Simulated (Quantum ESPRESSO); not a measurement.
## Fe under changes of volume

One of the cells (11.435 Å³/atom); the others are scaled copies at fixed shape and fractional positions:

```
Fe
1.0
     0.00000    1.94174    1.96511
     1.49844    0.00000    1.96511
     1.49844    1.94174    0.00000
Fe
1
Direct
  0.00000 0.00000 0.00000
```

```yaml
Program: Quantum ESPRESSO 7.5
Functional: PBEsol
Potentials_or_basis: GBRV 1.5 PBEsol
Cutoff: 762 eV
Density_cutoff: 6095 eV
k_mesh: 13 × 13 × 13
Occupations: fermi-dirac, width 0.05 eV
Spin: collinear spin, ferromagnetic start
Starting_moments: "[3.0] μB"
```

```csv
volume (Å³/atom),energy over the lowest point (meV/atom),pressure (GPa),moment (μB per cell)
10.749,0.57,2.7,2.13
10.978,0.00,-1.6,2.17
11.207,5.26,-5.5,2.22
11.435,15.35,-8.6,2.27
11.664,29.78,-11.6,2.31
11.893,48.41,-14.0,2.36
12.121,?,?,?
```

**Question.** What does the run at 12.121 Å³/atom give?

**Answer.** Energy over the lowest point 69.76 meV/atom; pressure -15.4 GPa; moment 2.44 μB per cell.

Worked out: A Birch-Murnaghan fit of order 3 (a polynomial in V^(-2/3)) to the other rows has its minimum at 10.88 Å³/atom with B0 = V·E''(V) = 196 GPa and B' = 4.6 at fixed shape and positions, which overstates the stiffness. It gives 70.31 meV/atom at 12.121 Å³/atom, against the run's 69.76, and -dE/dV = -16.5 GPa, against -15.4. A straight line through the other rows of the moment, of slope 0.202 μB per Å³/atom, extrapolates to 2.41 μB, against the run's 2.44.

Energies are extrapolated to zero smearing.

Time and hardware: 7 timed runs behind this (PBEsol single point) took 48 to 52 s of wall time each (median 48 s), on 2 MPI ranks of Arm Neoverse V2. Launch command: `OMP_NUM_THREADS=1 mpirun -n 2 pw.x -nk 2 -in pw.in > pw.out`. The hosts were shared with other jobs.
